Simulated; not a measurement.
# Sn: pressure against volume scale

Results calculated with an electronic-structure code, not measured. Periodic Kohn-Sham DFT of a crystal at fixed atoms, scaled to volume_scale times the given cell; pressure positive in compression, energy less spherical unpolarised free atoms, largest_vzz the field gradient of largest size among the nuclei.

The cell before it is scaled or strained (space group I4/mmm, No. 139):
```
CELL_PARAMETERS angstrom
-1.59080 1.59080 2.91570
1.59080 -1.59080 2.91570
1.59080 1.59080 -2.91570
ATOMIC_POSITIONS crystal
Sn 0.00000 0.00000 0.00000
```

Settings of every row: method all-electron PAW; functional PBE; relativity scalar; k mesh 18x18x18; filling fermi-dirac; smearing width 0.03 eV; nucleus gaussian.

Atom start moment: 0 on all atoms.

Limits: field gradient without spin-orbit coupling on heavy atoms; no gap: field gradients move with the k mesh.

| row | volume scale | V (Å³/atom) | pressure (GPa) | largest V_zz (1e21 V/m^2) |
| --- | --- | --- | --- | --- |
| 1 | 0.94 | 27.744 | ? | ? |
| 2 | 0.96 | 28.334 | 0.056 | 8.796 |
| 3 | 0.98 | 28.92 | -0.853 | 8.754 |
| 4 | 0.99 | 29.219 | -1.262 | 8.742 |
| 5 | 1.01 | 29.806 | -2.004 | 8.723 |
| 6 | 1.02 | 30.101 | -2.345 | 8.704 |
| 7 | 1.04 | 30.695 | -2.98 | 8.639 |

Question: what pressure should row 1 give?

Worked fit of pressure. Take u = (V_r/V)^(2/3) − 1 with V_r = 29.513 Å³ an atom, which is twice the finite (Eulerian) strain; such expansions in the strain, on which the Birch-Murnaghan equation of state is built, carry the rest volume and the bulk modulus. The shown rows have u = 0.02755, 0.01362, 0.0067, -0.00656, -0.01307, -0.02584. Least squares give pressure = −1.6464 + 55.641 × u + 188.19 × u² + 1257 × u³ GPa; a parabola predicts inner rows, each left out in turn, worse (root mean square 0.0086 against 0.004 GPa). The rows lie off it by 0.000, -0.003, 0.003, 0.000, -0.001, 0.000. The pressure vanishes at u = 0.0267, or V = 28.37 Å³ an atom, and there the bulk modulus at fixed shape and fractions is B = −V dP/dV = (2/3)(1 + u) dP/du = 46.8 GPa. Letting shape and atoms relax would as a rule lower it, by much in layered, chain or molecular crystals. The withheld row has u = 0.04207, so the fit gives −1.6464 + 55.641 × (0.04207) + 188.19 × (0.04207)² + 1257 × (0.04207)³ = 1.121 GPa.

The calculation gave 1.084 GPa. The fit lies 0.037 GPa (3.4 % of the value, 0.91 % of the column's range) above it; its largest miss of a shown row is 0.003 GPa. This row lies beyond the range of the fit.

The other values of row 1: largest V_zz 8.839 1e21 V/m^2.

Run times: 7 timed runs behind this took 12 to 14 s of wall time each (median 14 s), on one thread of Intel Xeon 6975P-C (Granite Rapids). Launch command: `dft run input.yaml --threads 1 --pin off --max-ram 3072MiB --backend cpu --events-out ev --progress --plain --runs-dir out`. The hosts were shared, so the times are rough. The program was a development build.
